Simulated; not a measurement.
# CuI: the cell at several levels of theory

An exercise on one series of results from a longer session: the logs are not shown, and one member is left open.

Code: an electronic-structure code. PAW datasets, plane waves, zero pressure. Calculated at 0 K for a non-magnetic cell.

## The cell

Space group P6_3mc (No. 186), hexagonal; conventional cell a = 4.244 Å, c = 6.988 Å, 27.25 Å³ an atom. Cu has 4 I at 2.59–2.61 Å; I has 4 Cu at 2.59–2.61 Å.

The structure in full:

```
CELL_PARAMETERS angstrom
4.24370 0.00000 0.00000
-2.12185 3.67515 0.00000
0.00000 0.00000 6.98836
ATOMIC_POSITIONS crystal
Cu 0.66667 0.33333 0.87268
Cu 0.33333 0.66667 0.37268
I 0.66667 0.33333 0.50232
I 0.33333 0.66667 0.00232
```

The first run:

The input, input.yaml:

```yaml
crystal:
  lattice:
    - [4.2436967527, 0.0, 0.0]
    - [-2.1218483763, 3.6751491938, 0.0]
    - [0.0, 0.0, 6.98835615]
  atoms:
    - { symbol: Cu, position: [0.66666667, 0.33333333, 0.87267872] }
    - { symbol: Cu, position: [0.33333333, 0.66666667, 0.37267872] }
    - { symbol: I, position: [0.66666667, 0.33333333, 0.50232128] }
    - { symbol: I, position: [0.33333333, 0.66666667, 0.00232128] }
kpoints:
  mp_grid: { grid: [6, 6, 4] }
hamiltonian:
  xc: pbe
scf:
  occupations: { method: fermi_dirac, width: 0.02 }
relax:
  f_tol: 0.005
  cell: {}
output:
  write_density: true
  write_potential: true
  elf: true
  volumetric_format: npy
```

Run with:

```console
$ dft run input.yaml --threads 2 --pin off --max-ram 20275MiB --backend cpu --events-out ev --progress --plain --runs-dir out
```

Among the steps run: PBE: cell and atoms; Relaxing with r2SCAN; Relaxing with PBEsol; Relaxing with LDA; HSE06: cell and atoms.

One of the session's tables, all rows but one given; the rest of the session is left out.

It belongs to the step «The cells side by side». 

| level | a (Å) | c (Å) | volume (Å³/atom) |
| --- | --- | --- | --- |
| PBE | 4.289 | 7.057 | 28.101 |
| r2SCAN | 4.247 | 7.000 | 27.334 |
| PBEsol | ? | ? | ? |
| LDA | 4.132 | 6.812 | 25.175 |
| HSE06 | 4.300 | 7.067 | 28.294 |

Estimate the missing values for PBEsol.

The run gave: a (Å): 4.188; c (Å): 6.897; volume (Å³/atom): 26.185. In the column «a (Å)» it lies between LDA (4.132) and r2SCAN (4.247).

From the start to the first minimum the volume moved by +3.1 %. The volume runs from LDA (least) to HSE06 (most), a spread of 12.4 %, or 4.0 % in length if all axes shared it alike. LDA's volume lies 10.4 % below PBE's. The meshes differ: PBE 6×6×4, r2SCAN 6×6×4, PBEsol 6×6×4, LDA 6×6×4, HSE06 6×6×2.

Wall-clock times with 4 atoms in the input: PBEsol relaxation, 13 s on 2 threads; PBE relaxation, 17 s on 2 threads; LDA relaxation, 18 s on 2 threads; r2SCAN relaxation, 24 s on 2 threads; HSE06 relaxation, 2.5 min on one NVIDIA H100 GPU, with 2 threads. They ran on 2 threads of AMD EPYC 7R13 (Zen 3), plus one NVIDIA H100 GPU for one of the runs. This isn't a like-for-like benchmark. The hosts were shared with other jobs. The program was a development build.
